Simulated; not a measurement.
## Ta$_{2}$C: strain energy, fitted

Ta$_{2}$C, P-3m1, a = 3.122 Å, c = 4.962 Å. The structure is a COD entry; whether it is the stable form wasn't checked. The program: PBE, PAW, 420 eV, Γ-centred 15×15×8 mesh on 3 atoms, Gaussian smearing 0.10 eV; no spin polarisation. Series: biaxial strain in the a-b plane, c and atoms relaxed; x is the strain in per cent. y is the free energy over the unstrained cell, V0 = 13.957 Å³/atom.

| x (%) | y (meV/atom) |
| --- | --- |
| -3.0 | ? |
| -2.0 | 20.18 |
| -1.0 | 4.94 |
| 0.0 | 0.00 |
| 1.0 | 4.69 |
| 2.0 | 18.23 |
| 3.0 | 39.93 |

Fit y = c2 x² + c3 x³ to the other rows, turn c2 into a modulus, and predict the missing energy.

Least squares on the rows shown. y = 4.8022 x² − 0.12184 x³. In eV per unit strain² c2 is 48.02; M is the biaxial modulus (E = M V0 ε²): 48.02 × 160.2 / (13.957) = 551 GPa. At x = -3.0 the fit asked for gives 46.51 meV/atom. The run gave 46.48 meV/atom, so the fit is 0.03 meV/atom too high, a small miss on the scale of the series.

Spin–orbit coupling is left out, which can shift energies with elements as heavy as these.

Wall time of the runs with 3 atoms in the input, where recorded: PBE single point, 5.8 s; PBE cell relaxation (6 runs), 30 to 34 s each. They ran on one thread (processor not recorded). Each time covers all that its run computed. The program was a development build.
